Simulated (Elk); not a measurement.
Crystal: NaF (Villiaumite).

```xyz
2
Lattice="0.0000 2.3200 2.3200 2.3200 0.0000 2.3200 2.3200 2.3200 0.0000" Properties=species:S:1:pos:R:3 pbc="T T T"
Na    0.0000    0.0000    0.0000
F     2.3200    2.3200    2.3200
```

Base run:

```yaml
Program: Elk 11.2.3 (patched build)
Functional: LDA
Potentials_or_basis: APW+lo
rgkmax: 8
k_mesh: 10 × 10 × 10
Occupations: fermi-dirac, width 0.05 eV
Spin: no spin polarisation
```

Its results: band gap on the k mesh 5.94 eV, direct.

**Question.** After a change of settings the same cell gave: band gap on the k mesh 11.30 eV, direct. Which change was it?
A. functional from LDA to PBE; tasks from [0, 21] to [0]
B. functional from LDA to TB-mBJ
C. functional from LDA to PBEsol

**Answer.** B.

Caveats: this is a model potential without an energy functional, so only levels have meaning (some runs).

Not every run made on this cell is shown here.

Time and hardware: 4 timed runs behind this (inputs of 2 atoms) needed 5.9 to 32 s of wall time each, on 2 to 4 threads of Arm Neoverse V1. The hosts were shared, so the times are rough.
